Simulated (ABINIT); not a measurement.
**MgZnO2 in ABINIT: the effect of functional**

MgZnO2:

```
Zn Mg O
1.0
     3.30570    0.00000    0.00000
    -1.65285    2.86282    0.00000
     0.00000    0.00000    5.20910
Zn Mg O
1 1 2
Direct
  0.66667 0.33333 0.00318
  0.33333 0.66667 0.49674
  0.66667 0.33333 0.38934
  0.33333 0.66667 0.88273
```

The cell comes from a database or a generator and needn't be the stable form of this composition.

Alike in all runs:

```yaml
Program: ABINIT 10.8.3 (patched build)
Task: band structure
k_mesh: 9 × 9 × 5
Occupations: fermi-dirac, width 0.05 eV
Spin: no spin polarisation
```

**Question.** One run gave: gap on the mesh 1.64 eV; pressure -9.8 GPa; largest force 0.29 eV/Å. Which functional did it use?
A. PBEsol
B. r2SCAN
C. LDA

**Answer.** C.

```tsv
functional	potentials or basis	cutoff	gap on the mesh (eV)	pressure (GPa)	largest force (eV/Å)
LDA	JTH PAW LDA v2.0	626 eV	1.64	-9.8	0.29
PBEsol	JTH PAW PBE v2.0	626 eV	1.61	-5.1	0.19
r2SCAN	JTH PAW PBE v2.0	762 eV	2.19	-5.3	0.14
```

Caveats: the PAW data sets were made with another functional, which shifts forces and pressure a little (some runs).

Wall time of the runs with 4 atoms in the input: LDA band structure, 5.2 min; PBEsol band structure, 5.4 min; r2SCAN band structure, 18 min. They ran on one thread of Arm Neoverse V1. Launch command: `abinit run.abi > log 2>&1`. This isn't a like-for-like benchmark. The hosts were shared, so the times are rough.
